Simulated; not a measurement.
Runs of the program on LaN. It takes space group P4/nmm (No. 129, tetragonal). The conventional cell has a = 4.458 Å, b = 4.458 Å, c = 3.756 Å, α = 90.00°, β = 90.00°, γ = 90.00°. La (site symmetry 4mm) has 4 N at 2.44 Å as nearest neighbours. N (site symmetry -4m2) has 4 La at 2.44 Å as nearest neighbours. The cell comes from a database or a generator and needn't be the stable form of this composition.

```csv
level,gap on the mesh (eV),pressure (GPa),largest force (eV/Å)
PBEsol,1.63,-4.1,(b)
LDA,1.62,-6.6,(a)
PBE,1.69,0.0,0.02
r2SCAN,2.01,(c),0.02
```

Alike in all rows: task band structure; potentials or basis all-electron LAPW, scalar-relativistic; no spin polarisation; cell as given; k mesh 6 × 6 × 7; cutoff (eV) 232; smearing fermi-dirac 0.05 eV; basis error allowed 0.002 eV/atom.

Question: Estimate the missing entries.

Answer: (a) 0.24; (b) 0.14; (c) -0.9.

Caveats: spin-orbit coupling is left out, which moves the levels of the heavy elements.

A k mesh can miss the band edges, and the runs leave out spin-orbit coupling on La.

Wall-clock times with 4 atoms in the input: LDA band structure, 11 s; PBE band structure, 12 s; PBEsol band structure, 12 s; r2SCAN band structure, 13 s. They ran on 4 threads of AMD EPYC 7B13 (Zen 3). The times give a sense of scale, and aren't a controlled comparison. The hosts were shared with other jobs. The program was a development build.
